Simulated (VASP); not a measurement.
Runs of VASP 6.6.1 on GaSb. Symmetry: F-43m, No. 216, cubic system. Conventional cell: a = 6.118 Å, b = 6.118 Å, c = 6.118 Å, α = 90.00°, β = 90.00°, γ = 90.00°. Sb (site symmetry -43m) is surrounded by 4 Ga at 2.65 Å. Ga (site symmetry -43m) has 4 Sb at 2.65 Å as nearest neighbours. 

| level | potentials or basis | spin | cell | k mesh | cutoff (eV) | smearing | other keys | gap on the mesh (eV) | pressure (GPa) |
| --- | --- | --- | --- | --- | --- | --- | --- | --- | --- |
| PBEsol | VASP PAW PBE potentials, release 64 (Sb, Ga_d) | off | as given | 8 × 8 × 8 | 520 | gaussian 0.1 eV | - | none | -0.1 |
| revPBE | VASP PAW PBE potentials, release 64 (Sb, Ga) | off | atoms moved at random, drawn with an rms of 0.05 Å | 8 × 8 × 8 | 500 | tetrahedron | - | 0.05 | 3.9 |
| revPBE+D2 | VASP PAW PBE potentials, release 64 (Sb, Ga_d) | off | as given | 8 × 8 × 8 | 520 | fermi-dirac 0.05 eV | - | 0.11 | (a) |
| LDA | VASP PAW LDA potentials, release 64 (Sb, Ga_d) | SOC, no magnetisation | volume scaled by 1.04 | 6 × 6 × 6 | 520 | gaussian 0.1 eV | EDIFF = 1e-08; NBANDS = 20 | - | (b) |

Alike in all rows: task single point.

Problem. Estimate the missing entries.

Solution. (a) -2.0; (b) -3.1.

Caveats: the PAW data sets were made with another functional, which shifts forces and pressure a little (some runs); spin-orbit coupling is left out, which moves the levels of the heavy elements (some runs); this crystal is a semiconductor, whose small gap the functional closes, so the metal is an error of the method (some runs).

A k mesh can miss the band edges, and rows without SOC leave out spin-orbit coupling on Ga, Sb.

A gap of «none» marks a metal or a gap under the smearing width.

The runs don't all hold the same shells in valence.

Wall time of the runs with 2 atoms in the input: PBEsol single point, 10 s; revPBE+D2 single point, 23 s; revPBE single point, 90 s; LDA single point with spin-orbit coupling, 3.5 min. They ran on one MPI rank of Intel Xeon Platinum 8375C (Ice Lake). Launch command of the longest: `mpirun -np 1 vasp_ncl > vasp.out`. Each time covers all that its run computed. The hosts were shared with other jobs.
